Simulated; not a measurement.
# BeSiP2: a relaxation, part 2 of 2

The task: find the equilibrium cell of BeSiP2.

DFT PBE, scalar-relativistic, plane waves, PAW. The steps go on from the part before.

### 4 Changed: ecutwfc 550 eV, scf.algorithm direct_min, n_extra_bands 2

File input.yaml:

```yaml
crystal:
  lattice:
    - [-2.5647907767, 2.5647907767, 5.12044378]
    - [2.5647907767, -2.5647907767, 5.12044378]
    - [2.5647907767, 2.5647907767, -5.12044378]
  atoms:
    - { symbol: Be, position: [0.0, 0.0, 0.0] }
    - { symbol: Be, position: [0.75, 0.25, 0.5] }
    - { symbol: Si, position: [0.5, 0.5, 0.0] }
    - { symbol: Si, position: [0.25, 0.75, 0.5] }
    - { symbol: P, position: [0.1093838738, 0.625, 0.9843838738] }
    - { symbol: P, position: [0.375, 0.3593838738, 0.4843838738] }
    - { symbol: P, position: [0.875, 0.8906161262, 0.5156161262] }
    - { symbol: P, position: [0.6406161262, 0.125, 0.0156161262] }
basis:
  ecutwfc: "550 eV"
kpoints:
  mp_grid: { grid: [8, 8, 8] }
hamiltonian:
  xc: pbe
scf:
  occupations: { method: gaussian, width: 0.02 }
  algorithm: direct_min
  n_extra_bands: 2
output:
  forces: true
  eigenvalues: true
  stress: true
```

Command:

```sh
> dft run input.yaml --threads 4 --pin off --max-ram 9216MiB --backend cpu --events-out ev --progress --plain --runs-dir out
```

Output:

```text
Warning: RAYON_NUM_THREADS=4 ignored (pool sized by the plan → 4); use --threads N
scf.n_extra_bands = 2 over 16 filled bands (N_el = 32.0): the run solves 18 bands
Engine: dft, x86_64-unknown-linux-gnu
Pseudopotentials: kind: paw
Pseudopotential: Be, paw, valence charge 2, recommended cutoff 420 eV (normal), Be.paw
Pseudopotential: Si, paw, valence charge 4, recommended cutoff 420 eV (normal), Si.paw
Pseudopotential: P, paw, valence charge 5, recommended cutoff 420 eV (normal), P.paw
Functional definition: PBE
  parameter kappa = 0.804
  parameter beta = 0.06672455060314922
  exchange = pbe_x(kappa = kappa, mu = beta*pi^2/3)
  correlation = pbe_c(beta = beta)
Crystal: 8 atoms, lattice volume = 134.732 Å³
Basis set: ecut = 550 eV, 3923 PW (Γ), exchange–correlation on 96×96×96 points (8 copies of the dense FFT grid, shifted against one another)
Bands: 18, of which v1, the nominal top of the filled ones, is band 16 counted from 1 (15 counted from 0)
Symmetry: 8 space group operations
Space group: I-42d (ITA 122), of the structure as read, at distance tolerance 5.1e-5 Å
k-points: 59 of 512 (time reversal used)
Non-local potential: Be, projectors of the file, l = 0: 2, l = 1: 2, l = 2: 1
Non-local potential: Si, projectors of the file, l = 0: 2, l = 1: 2, l = 2: 2
Non-local potential: P, projectors of the file, l = 0: 2, l = 1: 2, l = 2: 2
PAW form: soft (Blöchl's): semilocal exchange-correlation on the pseudo side does not see the compensation charge
PAW one-centre angular grid: Be, 110 points (default); XC on 64 Gauss nodes
PAW one-centre angular grid: Si, 110 points (default); XC on 64 Gauss nodes
PAW one-centre angular grid: P, 110 points (default); XC on 64 Gauss nodes
Initial density: superposition of atomic densities (neutral atoms: chi_scale 0, normalization atom), corrected by the library's trained network
Initial wavefunctions: pseudopotential atomic-orbital guess
Functional: x = pbe(κ = 0.804, μ = 0.2195149727645171), c = pbe(β = 0.06672455060314922)
SCF iter   1: F=—  HF=-4483.022869 eV  |F-HF|=—  |Δ(HF+E_count)|=         —  Δρ=1.08e-3  dr2=9.40e-4  ethr=1.77e-3  ⟨swp⟩=12.7  Hψ=6173  notcnv=0
preconditioner: auto → Resta (q_TF=auto, 2.147 Å⁻¹)  ε∞=6.4  [insulator: Δε(μ)=1.207 eV  Ē_g=7.796 eV  σ=0.020 eV  W_gap=1.00  n_scr=22 (ndim 8)  ℏωp=18.1 eV  f_vac=0.000  D(μ)=0.00/eV (n_scr^D=0)  ε∞_Penn≈6.4]
SCF iter   2: F=—  HF=-4483.025120 eV  |F-HF|=—  |Δ(HF+E_count)|=   2.25e-3  Δρ=3.55e-4  dr2=3.86e-4  ethr=2.94e-6  ⟨swp⟩=6.0  Hψ=4221  notcnv=0  defer=26
SCF iter   3: F=—  HF=-4483.025046 eV  |F-HF|=—  |Δ(HF+E_count)|=   7.39e-5  Δρ=1.46e-4  dr2=1.08e-4  ethr=1.21e-6  ⟨swp⟩=3.8  Hψ=2826  notcnv=0  defer=10
iter 4 solved again at ethr=6.16e-10 eV; its pass at ethr=3.36e-7 eV (dr2=1.97e-7 eV) is discarded
SCF iter   4: F=—  HF=-4483.025013 eV  |F-HF|=—  |Δ(HF+E_count)|=   3.30e-5  Δρ=1.48e-5  dr2=4.46e-7  ethr=6.16e-10  ⟨swp⟩=5.1  Hψ=5804  notcnv=0  defer=2
eigensolver tolerance schedule calibrated: the retry pair's looser diagonalisation under-reported the residual by θ = 0.56 (0.20/decade); ethr = c·dr2/N_el runs at the constant in force after the calibration composes with the one it found (an armed cap, an earlier calibration), c = 2.4e-2
SCF iter   5: F=—  HF=-4483.025013 eV  |F-HF|=—  |Δ(HF+E_count)|=   1.30e-7  Δρ=5.02e-6  dr2=5.43e-8  ethr=3.36e-10  ⟨swp⟩=4.1  Hψ=3430  notcnv=0  defer=2
SCF iter   6: F=-4483.025013 eV  HF=-4483.025013 eV  |F-HF|=5.17e-10  |Δ(HF+E_count)|=   1.98e-8  Δρ=5.99e-7  dr2=7.63e-10  ethr=4.10e-11  ⟨swp⟩=3.0  Hψ=2885  notcnv=0  defer=2
SCF 1 converged in 6 iterations: F = -4483.025013 eV  dr2 = 7.63e-10
  Residual-converged pass: ⟨swp⟩=3.0  Hψ=2129  notcnv=0  max |occ|·‖R‖ = 6.5e-6 eV (tolerance 6.7e-6 eV)  dr2=8.79e-10  dr2_onsite=2.01e-11  max |Δocc| = 0.0e0
SCF converged after 6 iterations
Stability not checked: this state was not tested for a lower state beside it, because a direct minimisation reached the state, and no test of it is asked (direct_minimisation; see scf.lower_state_search)
Free energy (F): -4483.025013 eV
Harris-Foulkes:  -4483.025013 eV  (|F-HF|=5.17e-10)
Internal energy: -4483.025013 eV  (E = F + TS)
E sigma→0 (E₀):  -4483.025013 eV
Fermi energy:    6.907634 eV
--- Per-component energies (eV) ---
  E_band       = 32.338375
  E_kinetic    = 404.395832
  E_local      = -317.720032  (includes V_loc(G=0)·N_el)
  E_nonlocal   = 196.039278
  E_hartree    = 83.384501
  E_xc         = -396.719849
  E_vxc        = -379.179233  (∫ρ·V_xc dr)
  E_paw        = -3422.114172  (= ΣΔE_a)
  E_vpaw       = -37.966533  (= ΣTr[D̂ρ^β])
  E_aug_tail   = 0.000007  (compensation charges beyond the density's cutoff)
  E_ewald      = -1030.290578
  E_smearing   = -0.000000  (= −TS)
  E_closure    = 0.000000  (closes the sum)
  Σ components = -4483.025013   (vs F -4483.025013, Δ=0.00e0)
--- Forces (eV/Å), atoms counted from 1 ---
  atom   1  Be    -0.00000000     0.00000000    -0.00000000
  atom   2  Be     0.00000000     0.00000000    -0.00000000
  atom   3  Si    -0.00000000     0.00000000    -0.00000000
  atom   4  Si    -0.00000000     0.00000000     0.00000000
  atom   5  P      0.00000000    -0.00488261    -0.00000000
  atom   6  P     -0.00488261     0.00000000     0.00000000
  atom   7  P      0.00488261    -0.00000000     0.00000000
  atom   8  P      0.00000000     0.00488261     0.00000000
  max |Σ_I F_I| component: 2.52e-17 eV/Å
--- Stress (GPa, compression-positive) ---
        0.019979      -0.000000       0.000000
       -0.000000       0.019979      -0.000000
        0.000000      -0.000000      -0.039172
  P = ⅓ Tr σ = 0.0003 GPa (0.003 kbar)
--- Band table (eV; the first three rows and the last of 59) ---
  k-point 0: bands = ["-6.7847", "-3.5171", "-3.4352", "-3.4352", "-1.9029", "0.2390", "1.7937", "2.0814", "2.1600", "2.1600", "2.1681", "3.5665", "3.5665", "6.3034", "6.3037", "6.3037", "7.5113", "8.2217"]
  k-point 1: bands = ["-6.6567", "-3.7079", "-3.6144", "-3.4979", "-1.6966", "0.1803", "1.4374", "1.9491", "2.2593", "2.5115", "2.8258", "3.3654", "3.7672", "5.3701", "5.8435", "6.2544", "7.8904", "9.0561"]
  k-point 2: bands = ["-6.2858", "-4.1892", "-3.9583", "-3.5394", "-1.4102", "-0.1855", "1.2071", "1.7048", "2.7795", "3.1900", "3.4100", "3.7734", "4.1005", "4.4531", "4.8738", "6.0763", "8.3086", "9.6378"]
  k-point 58: bands = ["-5.7177", "-5.7177", "-3.5304", "-3.5304", "-0.4833", "-0.4833", "2.9060", "2.9060", "2.9635", "2.9635", "3.7027", "3.7027", "4.3846", "4.3846", "4.7592", "4.7592", "7.5177", "7.5177"]
```

It took 14 s on 4 threads of Intel Xeon Platinum 8488C (Sapphire Rapids), shared host; peak memory 0.72 GiB.

```tsv
run	ending	energy change	pressure (GPa)	gap (eV)	force (eV/Å)	cycles	time
step 3	converged	0	0.0	1.21	0.00	-	16 s
variant	converged	-0.3 meV/atom	0.0	1.21	0.00	6	14 s
```

Changing the cutoff, solver and band count hardly moves the energy: -0.3 meV/atom.

### 5 Summary of results

The summary covers parts 1 to 2. Changes of volume or cell count from the first structure of part 1.

```
                                                                                   quantity                                                                       value
                                                                relaxed cell (conventional)  a = 5.130 Å, b = 5.130 Å, c = 10.241 Å, α = 90.00°, β = 90.00°, γ = 90.00°
                                                                       space group (0.01 Å)                                                             I-42d (No. 122)
                                                                                     volume                                                               16.84 Å³/atom
                    formation energy (elements from runs with the same settings, not shown)                                                               -0.40 eV/atom
                                                                            gap on the mesh                                                                     1.21 eV
step 4, run with ecutwfc 550 eV, scf.algorithm direct_min, n_extra_bands 2 (against step 3)                                                               -0.3 meV/atom
```

In words: The cell grew by 1.2 % in volume on relaxing.

These are semilocal Kohn-Sham gaps, which aren't the measured quantity. Such gaps usually fall short of the measured ones.
